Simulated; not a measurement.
The elements of this relaxed crystal are hidden behind letters.

```
lattice vectors (Å)
   4.0276    0.0000    0.0000
  -2.0138    3.4880    0.0000
   0.0000    0.0000    5.1010
fractional positions
X 0.6667 0.3333 0.2500
X 0.3333 0.6667 0.7500
X 0.0000 0.0000 0.0000
X 0.0000 0.0000 0.5000
Z 0.6667 0.3333 0.7500
Z 0.3333 0.6667 0.2500
```

Method: DFT PBE, scalar-relativistic, plane waves, PAW. Cutoff 420 eV, Γ-centred 12×12×8 mesh (6-atom cell), Gaussian smearing of 0.10 eV, no spin polarisation.

```
Space group                                : P6_3/mmc (No. 194)
Conventional cell                          : a = 4.028 Å, c = 5.101 Å
Volume per atom                            : 11.94 Å³
Density                                    : 8.81 g/cm³
Formation energy                           : −0.27 eV/atom
Gap on the 12×12×8 mesh of the 6-atom cell : 0 eV (a metal)
```

Energies are uncorrected and count from the elements' standard states at the same level.

**Question.** X is a d-block element of period 4 and Z is a p-block element of period 4. Which elements are they?

**Answer.** X = Ni, Z = Ge, so the formula is Ni2Ge, here in the Ni2In type. Density times volume gives a mean mass of 8.81 × 11.94/1.6605 = 63.3 u per atom, and this set has 63.3 u. Around Ni on a site of symmetry -6m2 lie 3 Ge at 2.33 Å, 2 Ge at 2.55 Å and 6 Ni at 2.65 Å; around Ni on a site of symmetry -3m lie 8 Ni at 2.55–2.65 Å and 6 Ge at 2.65 Å; Ge is surrounded by 3 Ni at 2.33 Å and 8 Ni at 2.55–2.65 Å. Other sets within the hints have nearly the same mass, so mass alone doesn't settle it; this one was computed.

Trial moments died out on the coarse mesh, so the last step has no spin; another magnetic start might hold. Symmetry constrained the relaxation, so the result can be a saddle point.

Wall time of the runs with 6 atoms in the input, where recorded: PBE single point, 9.8 s; PBE cell relaxation (2 runs), 35 to 52 s each. They ran on one thread of Intel Xeon 6975P-C (Granite Rapids). Launch command: `dft run input.yaml --threads 1 --pin off --max-ram 2560MiB --backend cpu --events-out ev --progress --plain --runs-dir out`. This isn't a like-for-like benchmark. The hosts were shared, and the program was a development build.
